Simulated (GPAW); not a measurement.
The system is B2Ru.

```
Ru B
1.0
     2.86500    0.00000    0.00000
     0.00000    4.64500    0.00000
     0.00000    0.00000    4.04500
Ru B
2 4
Direct
  0.50000 0.50000 0.15080
  0.00000 0.00000 0.84920
  0.50000 0.69100 0.63900
  0.50000 0.30900 0.63900
  0.00000 0.19100 0.36100
  0.00000 0.80900 0.36100
```

```yaml
Program: GPAW 26.7.0
Task: relaxation of cell and atoms
Functional: PBEsol
Dispersion: D3(BJ)
Potentials_or_basis: PAW data sets generated in the run's folder for this functional
Cutoff: 800 eV
Basis: pw
k_mesh: 6 × 4 × 4
Occupations: fermi-dirac, width 0.05 eV
Spin: no spin polarisation
```

At the start: pressure -10.2 GPa; volume 8.97 Å³/atom.

How do energy, volume and symmetry change on relaxing?

Over 13 steps the energy falls by 14.3 meV/atom and the volume is 8.67 Å³/atom (-3.4 %); space group Pmmn (No. 59, to 0.05 Å).

Step by step:
| step | energy change (eV) | largest force (eV/Å) | pressure (GPa) | volume (Å³) |
| --- | --- | --- | --- | --- |
| 1 | 0.0000 | 0.5150 | -10.21 | 53.83 |
| 2 | -0.0283 | 0.3432 | -8.89 | 53.61 |
| 3 | -0.0689 | 0.3442 | -4.17 | 52.85 |
| 4 | -0.0749 | 0.2760 | -3.04 | 52.63 |
| 5 | -0.0827 | 0.1244 | -0.79 | 52.16 |
| 6 | -0.0837 | 0.0808 | -0.50 | 52.10 |
| 7 | -0.0845 | 0.0642 | -0.13 | 52.04 |
| 8 | -0.0847 | 0.0259 | 0.01 | 52.02 |
| 9 | -0.0849 | 0.0143 | 0.12 | 52.01 |
| 10 | -0.0851 | 0.0336 | 0.18 | 52.00 |
| 11 | -0.0853 | 0.0469 | 0.21 | 52.00 |
| 12 | -0.0855 | 0.0319 | 0.14 | 52.00 |
| 13 | -0.0855 | 0.0094 | 0.06 | 52.01 |

Final structure:
```cif
data_structure
_symmetry_space_group_name_H-M 'P 1'
_symmetry_Int_Tables_number 1
_cell_length_a 2.8176
_cell_length_b 4.6092
_cell_length_c 4.0044
_cell_angle_alpha 90.000
_cell_angle_beta 90.000
_cell_angle_gamma 90.000
_cell_volume 52.01
loop_
_atom_site_label
_atom_site_type_symbol
_atom_site_fract_x
_atom_site_fract_y
_atom_site_fract_z
_atom_site_occupancy
Ru1 Ru 0.50000 0.50000 0.15040 1
Ru2 Ru 0.00000 0.00000 0.84960 1
B1 B 0.50000 0.69549 0.63755 1
B2 B 0.50000 0.30451 0.63755 1
B3 B 0.00000 0.19549 0.36245 1
B4 B 0.00000 0.80451 0.36245 1
```

Caveat: the k mesh is coarse (spacing up to 0.39 Å⁻¹), so the values aren't converged; the real-space grid changes only in steps as the cell moves; pairwise dispersion overbinds metals, which lowers pressure and volume.

Cost: the PBEsol+D3(BJ) cell relaxation behind this (6 atoms in its input) took 10 min (wall time) on one thread of Arm Neoverse V2. The host was shared, so the time is rough.
